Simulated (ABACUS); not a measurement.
MgCo3C:

```
Co Mg C
1.0
     3.76239    0.00000    0.00000
     0.00000    3.76239    0.00000
     0.00000    0.00000    3.76239
Co Mg C
3 1 1
Direct
  0.50000 0.50000 0.00000
  0.50000 0.00000 0.50000
  0.00000 0.50000 0.50000
  0.00000 0.00000 0.00000
  0.50000 0.50000 0.50000
```

The cell comes from a database or a generator and needn't be the stable form of this composition.

- Program: ABACUS 3.10.1
- Task: single point
- Functional: PBE
- Potentials or basis: PseudoDojo NC SR 0.4.1 PBE standard
- Cutoff: 1320 eV
- Density cutoff: 5279 eV
- Basis: plane waves
- k mesh: 7 × 7 × 7
- Occupations: fermi-dirac, width 0.05 eV
- Spin: collinear spin, ferromagnetic start
- Starting moments: [2.0, 2.0, 2.0, 0.0, 0.0] μB

On this cell: pressure 1.7 GPa; largest force zero by symmetry; net moment 1.08 μB per cell; band gap on the k mesh none (metal or under the smearing width).

The same run follows on a disturbed copy (atoms moved at random, drawn with an rms of 0.05 Å):

```
Co Mg C
1.0
     3.76239    0.00000    0.00000
     0.00000    3.76239    0.00000
     0.00000    0.00000    3.76239
Co Mg C
3 1 1
Direct
  0.48479 0.51177 0.01282
  0.49609 0.98984 0.48779
  0.99852 0.48792 0.51028
  0.98929 0.98669 0.99926
  0.50589 0.50777 0.49807
```

Task: What does the disturbed cell give?

Result: The energy (extrapolated to zero smearing) moves by +23.5 meV/atom; pressure 2.7 GPa; largest force 1.302 eV/Å; net moment 1.08 μB per cell; band gap on the k mesh none (metal or under the smearing width).

Forces on the atoms (eV/Å):
```
Co   0.229 -0.713 -1.065
Co  -0.152  1.156  0.548
Co   0.185  0.106 -0.225
Mg   0.049  0.361 -0.006
C   -0.311 -0.910  0.748
```

Stress tensor (GPa, compression positive):
```
 2.19 -0.25  0.09
-0.25  3.26  0.39
 0.09  0.39  2.80
```

Timing: of two timed runs behind this (PBE single point; inputs of 5 atoms), the shorter took 56 s of wall time and the longer 9.7 min, on 4 MPI ranks of AMD EPYC 7R13 (Zen 3). Launch command: `OMP_NUM_THREADS=1 mpirun -np 4 abacus > log`. The hosts were shared, so the times are rough.
